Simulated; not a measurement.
What does this script print? It uses the program's Python interface.

`cafeo2.cif`
```cif
data_CaFeO2
_cell_length_a 3.890790
_cell_length_b 3.890790
_cell_length_c 3.354330
_cell_angle_alpha 90.00000
_cell_angle_beta 90.00000
_cell_angle_gamma 90.00000
_symmetry_space_group_name_H-M 'P 1'
_symmetry_Int_Tables_number 1
loop_
_symmetry_equiv_pos_as_xyz
'x, y, z'
loop_
_atom_site_label
_atom_site_type_symbol
_atom_site_fract_x
_atom_site_fract_y
_atom_site_fract_z
Ca1 Ca    0.500000    0.500000    0.500000
Fe2 Fe    0.000000    0.000000    0.000000
O3 O    0.500000    0.000000    0.000000
O4 O    0.000000    0.500000    0.000000
```

The script, `zeeman.py`:
```python
"""Spin moment of CaFeO2 in a magnetic field."""

import dft as az
from ase.io import read
import numpy as np


def main() -> None:
    atoms = read("cafeo2.cif")
    cafeo2 = az.Crystal.from_ase(atoms).moments(Fe=3.5)

    calc = (
        cafeo2.calculation()
        .kpoints(7, 7, 8)
        .functional("pbe")
        .occupations("fermi_dirac")
        .spin("collinear")
    )
    # the field acts on the spins alone; such large fields lift the response over the noise
    rows = []
    for tesla in [0, 100, 200, 400]:
        r = (calc.magnetic_field(tesla) if tesla else calc).run(threads=1, pin="off").report
        rows.append((tesla, r["magnetization_mub"], r["free_energy_ev"], r["components"].get("e_zeeman", 0.0)))
    print("         B (T)      moment muB            F eV  Zeeman term eV")
    for row in rows:
        print(f"{str(row[0]):>14s}  {row[1]:14.4f}  {row[2]:14.5f}  {row[3]:14.5f}")
    slope = np.polyfit([row[0] for row in rows], [row[1] for row in rows], 1)[0]
    print(f"dM/dB = {1000 * slope:.4f} muB per 1000 T per cell")


if __name__ == "__main__":
    main()
```

Output of `python zeeman.py`:
```text
DeckWarning: basis.ecutwfc = 420 eV, auto-derived from the records' recommended cutoffs: set by Ca (normal level)
         B (T)      moment muB            F eV  Zeeman term eV
             0          3.1737     -7435.19517         0.00000
           100          3.1844     -7435.21357        -0.01843
           200          3.1947     -7435.23203        -0.03698
           400          3.2140     -7435.26913        -0.07441
dM/dB = 0.1003 muB per 1000 T per cell
```
(Warnings from the package without file and line.)

Caveats:
- Total energies depend on the potentials; only differences at equal settings carry meaning. A total without «per atom» is that of the cell as typed.
- Other magnetic orders than the one started from may lie lower.
- For a metal this k-point mesh is coarse: on a finer one energies can move by several to tens of meV an atom and pressures by half a GPa or more, differences at one mesh by less.
- With one magnetic atom the cell can hold only ferromagnetic order.
- Without a Hubbard U or exact exchange, semilocal functionals often make such 3d compounds metallic or too weakly gapped.
- The structure is a deposited one; some such entries were measured under pressure or heat, so a shift against it needn't be the functional's error alone.
- Orbital magnetism is left out. The response of a metal hangs strongly on mesh and smearing, and a straight-line fit holds only where the moment is linear in the field.
- Hardware and time: 25 s on 1 thread of Intel(R) Xeon(R) Platinum 8488C (Sapphire Rapids), with other jobs on the host, peak memory 0.54 GiB.

(Lines on the test bed's own set-up are left out of the output.)
